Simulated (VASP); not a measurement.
# RbCl (Fm-3m) in VASP: vibrations by perturbation theory with LDA

Aim: the vibrations by perturbation theory of RbCl with LDA.

All numbers are computed with VASP 6.6.1; they aren't measurements. Logs are shortened: lines on timing, memory, paths and dates and some standing lists are left out, and cuts for length are marked.

## Step 1: The cell of the first run

It takes space group Fm-3m (No. 225, cubic). Conventional cell: a = 6.377 Å, b = 6.377 Å, c = 6.377 Å, α = 90.00°, β = 90.00°, γ = 90.00°. Rb (site symmetry m-3m) has 6 Cl at 3.19 Å within 4.2 Å. Cl (site symmetry m-3m) has 6 Rb at 3.19 Å within 4.2 Å.

## Step 2: Vibrations by perturbation theory, LDA

Input file INCAR:

```
ALGO     = Normal         # electronic algorithm
EDIFF    = 1E-8           # SCF threshold, eV
ENCUT    = 520            # plane-wave cutoff, eV
IBRION   = 8              # ionic algorithm
ISIF     = 2              # what is computed and relaxed
ISMEAR   = 0              # smearing method
LASPH    = T              # aspherical terms in the spheres
LCHARG   = F              # write CHGCAR
LEPSILON = T              # dielectric tensor by DFPT
LREAL    = F              # projectors in reciprocal space
LWAVE    = F              # write WAVECAR
NBANDS   = 15             # bands
NELM     = 100            # most SCF steps
NSW      = 1              # ionic steps
PREC     = Accurate       # precision mode
SIGMA    = 0.01           # smearing width, eV
```

Input file KPOINTS:

```
k-points
0
Gamma
  8 8 8
```

Input file POSCAR:

```
RbCl
1.0
    0.0000000000      3.1885406484      3.1885406484
    3.1885406484      0.0000000000      3.1885406484
    3.1885406484      3.1885406484      0.0000000000
Rb Cl
1 1
Direct
    0.0000000000      0.0000000000      0.0000000000
    0.5000000000      0.5000000000      0.5000000000
```

Potentials or basis: VASP PAW LDA potentials, release 64 (Rb_sv, Cl).

The run is started by

```sh
> cat potpaw_LDA.64/Rb_sv/POTCAR potpaw_LDA.64/Cl/POTCAR > POTCAR
> mpirun -np 1 vasp_std > vasp.out
```

OUTCAR:

```text
EDIFF = 1E-8
   ENCUT = 520
   IBRION = 8
   ISIF = 2
   ISMEAR = 0
   LASPH = T
   LEPSILON = T
   LREAL = F
   NELM = 100
   NSW = 1
   PREC = Accurate

 ion  position               nearest neighbor table
   1  0.000  0.000  0.000-   2 3.19   2 3.19   2 3.19   2 3.19   2 3.19   2 3.19
   2  0.500  0.500  0.500-   1 3.19   1 3.19   1 3.19   1 3.19   1 3.19   1 3.19

  LATTYP: Found a face centered cubic cell.
 ALAT       =     6.3770812968

  Lattice vectors:

 A1 = (   0.0000000000,   3.1885406484,   3.1885406484)
 A2 = (   3.1885406484,   0.0000000000,   3.1885406484)
 A3 = (   3.1885406484,   3.1885406484,   0.0000000000)

Analysis of symmetry for initial positions (statically):
=====================================================================
 Subroutine PRICEL returns:
 Original cell was already a primitive cell.

 Routine SETGRP: Setting up the symmetry group for a
 face centered cubic supercell.

 Subroutine GETGRP returns: Found 48 space group operations
 (whereof 48 operations were pure point group operations)
 out of a pool of 48 trial point group operations.

The static configuration has the point symmetry O_h .

Analysis of symmetry for dynamics (positions and initial velocities):
=====================================================================
 Subroutine PRICEL returns:
 Original cell was already a primitive cell.

 Routine SETGRP: Setting up the symmetry group for a
 face centered cubic supercell.

 Subroutine GETGRP returns: Found 48 space group operations
 (whereof 48 operations were pure point group operations)
 out of a pool of 48 trial point group operations.

The dynamic configuration has the point symmetry O_h .

 Subroutine INISYM returns: Found 48 space group operations
 (whereof 48 operations are pure point group operations),
 and found     1 'primitive' translations

----------------------------------------------------------------------------------------

                                     Primitive cell

  volume of cell :      64.8345

  direct lattice vectors                    reciprocal lattice vectors
     0.000000000  3.188540648  3.188540648    -0.156811550  0.156811550  0.156811550
     3.188540648  0.000000000  3.188540648     0.156811550 -0.156811550  0.156811550
     3.188540648  3.188540648  0.000000000     0.156811550  0.156811550 -0.156811550

  length of vectors
     4.509277429  4.509277429  4.509277429     0.271605571  0.271605571  0.271605571

  position of ions in fractional coordinates (direct lattice)
     0.000000000  0.000000000  0.000000000
     0.500000000  0.500000000  0.500000000

  ion indices of the primitive-cell ions
   primitive index   ion index
                 1           1
                 2           2

----------------------------------------------------------------------------------------

 KPOINTS: k-points

Automatic generation of k-mesh.
 Grid dimensions read from file:
 generate k-points for:    8    8    8

 Generating k-lattice:

  Cartesian coordinates                     Fractional coordinates (reciprocal lattice)
    -0.019601444  0.019601444  0.019601444     0.125000000  0.000000000  0.000000000
[... 582 lines left out ...]
  ---------------------------------------------------
  free energy    TOTEN  =        -0.29852883 eV

  energy without entropy =       -0.29852883

------------------------ aborting loop because EDIFF is reached ----------------------------------------

--------------------------------------- Ionic step        2  -------------------------------------------

------------------------ aborting loop because EDIFF is reached ----------------------------------------

--------------------------------------- Ionic step        3  -------------------------------------------

------------------------ aborting loop because EDIFF is reached ----------------------------------------

 PIEZOELECTRIC TENSOR FIELD DIRECTION 3  (e Angst)
 -----------------------------------------------------------------------------
    -0.00010  0.00000  0.00000           ( -0.00000  0.00000  0.00000)
     0.00000 -0.00010 -0.00000           (  0.00000 -0.00000 -0.00000)
    -0.00000 -0.00000 -0.00050           (  0.00000 -0.00000  0.00000)

 PIEZOELECTRIC TENSOR FIELD DIRECTION 3  (C/m^2)
 -----------------------------------------------------------------------------
    -0.00002  0.00000  0.00000
     0.00000 -0.00002 -0.00000
    -0.00000 -0.00000 -0.00012

--------------------------------------- Ionic step        4  -------------------------------------------

------------------------ aborting loop because EDIFF is reached ----------------------------------------

[... ionic steps 5 to 6 ...]

--------------------------------------- Ionic step        7  -------------------------------------------

 Free energy of the ion-electron system (eV)
  ---------------------------------------------------
  ---------------------------------------------------
  free energy    TOTEN  =        -0.19534925 eV

  energy without entropy =       -0.19534925

------------------------ aborting loop because EDIFF is reached ----------------------------------------

 INTERNAL STRAIN TENSOR  FOR ION    2  DIRECTION 1   (eV/Angst):
 -----------------------------------------------------------------------------
    -0.00654 -0.00000  0.00000
     0.00000  0.00088  0.00000
     0.00000  0.00000  0.00088

 MACROSCOPIC STATIC DIELECTRIC TENSOR (including local field effects in DFT)
 ------------------------------------------------------
           2.521289    -0.000000     0.000000
          -0.000000     2.521289     0.000000
          -0.000000     0.000000     2.521289
 ------------------------------------------------------

 PIEZOELECTRIC TENSOR (including local field effects)  for field in x, y, z        (e  Angst)
          XX          YY          ZZ          XY          YZ          ZX
  --------------------------------------------------------------------------------
  x     0.00000     0.00000     0.00000     0.00000     0.00000     0.00000
  y     0.00000     0.00000     0.00000     0.00000     0.00000     0.00000
  z     0.00000     0.00000     0.00000     0.00000     0.00000     0.00000

 PIEZOELECTRIC TENSOR (including local field effects)  for field in x, y, z        (C/m^2)
          XX          YY          ZZ          XY          YZ          ZX
  --------------------------------------------------------------------------------
  x     0.00000     0.00000     0.00000     0.00000     0.00000     0.00000
  y     0.00000     0.00000     0.00000     0.00000     0.00000     0.00000
  z     0.00000     0.00000     0.00000     0.00000     0.00000     0.00000

 BORN EFFECTIVE CHARGES (including local field effects) (in |e|, cummulative output)
 ---------------------------------------------------------------------------------
 ion    1
    1     1.15743     0.00000     0.00000
    2     0.00000     1.15743     0.00000
    3     0.00000     0.00000     1.15743
 ion    2
    1    -1.15743     0.00000     0.00000
    2     0.00000    -1.15743     0.00000
    3     0.00000     0.00000    -1.15743

 INTERNAL STRAIN TENSOR FOR ION    2 for displacements in x,y,z  (eV/Angst):
          X           Y           Z          XY          YZ          ZX
  --------------------------------------------------------------------------------
  x     0.00000     0.00000     0.00000     0.00000     0.00000     0.00000
  y     0.00000     0.00000     0.00000     0.00000     0.00000     0.00000
  z     0.00000     0.00000     0.00000     0.00000     0.00000     0.00000

 SECOND DERIVATIVES (NOT SYMMETRIZED)
 ------------------------------------
               1X          1Y          1Z          2X          2Y          2Z
  1X    -1.633945    0.000000    0.000000    1.633945    0.000000    0.000000
  1Y     0.000000   -1.633945    0.000000    0.000000    1.633945    0.000000
  1Z     0.000000    0.000000   -1.633945    0.000000    0.000000    1.633945
  2X     1.627644    0.000000    0.000000   -1.627644    0.000000    0.000000
  2Y     0.000000    1.627644    0.000000    0.000000   -1.627644    0.000000
  2Z     0.000000    0.000000    1.627644    0.000000    0.000000   -1.627644

 Eigenvectors and eigenvalues of the dynamical matrix
 ----------------------------------------------------

   1 f  =    3.986571 THz    25.048364 2PiTHz  132.977692 cm-1    16.487125 meV
             X         Y         Z           dx          dy          dz
      0.000000  0.000000  0.000000    -0.542211   -0.000000    0.000000
      3.188541  3.188541  3.188541     0.840242    0.000000    0.000000
[... 21 lines left out ...]
   6 f/i=    0.003509 THz     0.022048 2PiTHz    0.117048 cm-1     0.014512 meV
             X         Y         Z           dx          dy          dz
      0.000000  0.000000  0.000000     0.324963    0.773392    0.047648
      3.188541  3.188541  3.188541     0.209700    0.499073    0.030747

--------------------------------------------------------------------------------------------------------

 MACROSCOPIC STATIC DIELECTRIC TENSOR IONIC CONTRIBUTION
 ------------------------------------------------------
           2.292726     0.000000     0.000000
           0.000000     2.292726     0.000000
           0.000000     0.000000     2.292726
 ------------------------------------------------------

 ELASTIC MODULI CONTR FROM IONIC RELAXATION (kBar)
 Direction    XX          YY          ZZ          XY          YZ          ZX
 --------------------------------------------------------------------------------
 XX           0.0000      0.0000      0.0000      0.0000      0.0000      0.0000
 YY           0.0000      0.0000      0.0000      0.0000      0.0000      0.0000
 ZZ           0.0000      0.0000      0.0000      0.0000      0.0000      0.0000
 XY           0.0000      0.0000      0.0000      0.0000      0.0000      0.0000
 YZ           0.0000      0.0000      0.0000      0.0000      0.0000      0.0000
 ZX           0.0000      0.0000      0.0000      0.0000      0.0000      0.0000
 --------------------------------------------------------------------------------

 PIEZOELECTRIC TENSOR IONIC CONTR  for field in x, y, z        (C/m^2)
          XX          YY          ZZ          XY          YZ          ZX
  --------------------------------------------------------------------------------
  x     0.00000     0.00000     0.00000     0.00000     0.00000     0.00000
  y     0.00000     0.00000     0.00000     0.00000     0.00000     0.00000
  z     0.00000     0.00000     0.00000     0.00000     0.00000     0.00000
```

Wall time 6.1 min (1 thread of Intel Xeon Platinum 8488C (Sapphire Rapids), shared host); peak memory 0.3 GiB.

Results:

| Quantity | Value |
| --- | --- |
| Electronic dielectric tensor (diagonal) | 2.52 |
| Born charges (mean of the diagonal) | Rb +1.16; Cl -1.16 e |
| Highest phonon frequency at Γ, LO-TO splitting left out | 133 cm⁻¹ |

Phonon frequencies in cm⁻¹ (negative: imaginary):
```tsv
q point	frequencies
(0.000, 0.000, 0.000)	0 0 0 133 133 133
```

Electronic dielectric tensor:
```
2.52 0.00 0.00
0.00 2.52 0.00
0.00 0.00 2.52
```

Born effective charge tensors (e):
atom 1, Rb
```
1.16 0.00 0.00
0.00 1.16 0.00
0.00 0.00 1.16
```
atom 2, Cl
```
-1.16  0.00  0.00
 0.00 -1.16  0.00
 0.00  0.00 -1.16
```
